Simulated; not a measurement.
**CaCd: strain energy, fitted**

CaCd, Pm-3m, a = 3.816 Å. The structure is a Materials Project entry; whether it is the stable form wasn't checked. The program: r2SCAN, PAW, 500 eV, Γ-centred 12×12×12 mesh on 2 atoms, Gaussian smearing 0.10 eV; no spin polarisation. Series: biaxial strain in the a-b plane, c and atoms relaxed; x is the strain in per cent. y is the free energy over the unstrained cell, V0 = 27.792 Å³/atom.

| x (%) | y (meV/atom) |
| --- | --- |
| -6.0 | ? |
| -4.0 | 11.77 |
| -2.0 | 2.75 |
| 0.0 | 0.00 |
| 2.0 | 3.03 |
| 4.0 | 13.34 |
| 6.0 | 31.03 |

**Question.** Fit y = c2 x² + c3 x³ to the other rows, turn c2 into a modulus, and predict the missing energy.

**Answer.** Least squares on the rows shown. y = 0.78284 x² + 0.013057 x³. In eV per unit strain² c2 is 7.828; M is the biaxial modulus (E = M V0 ε²): 7.828 × 160.2 / (27.792) = 45 GPa. At x = -6.0 the fit asked for gives 25.36 meV/atom. The run gave 27.22 meV/atom, so the fit is 1.86 meV/atom too low, 6 % of the span of the series, against an rms of 0.16 meV/atom on the fitted rows. The row lies outside the fitted range. With a term in x⁴ added, a fit to the same known rows predicts 26.02 meV/atom, which recovers part of the miss; the known rows don't hold the rest.

Wall times with 2 atoms in the input, where recorded: r2SCAN single point, 13 s; r2SCAN cell relaxation (6 runs), 84 s to 2.2 min each. They ran on one thread (processor not recorded). This isn't a like-for-like benchmark. The program was a development build.
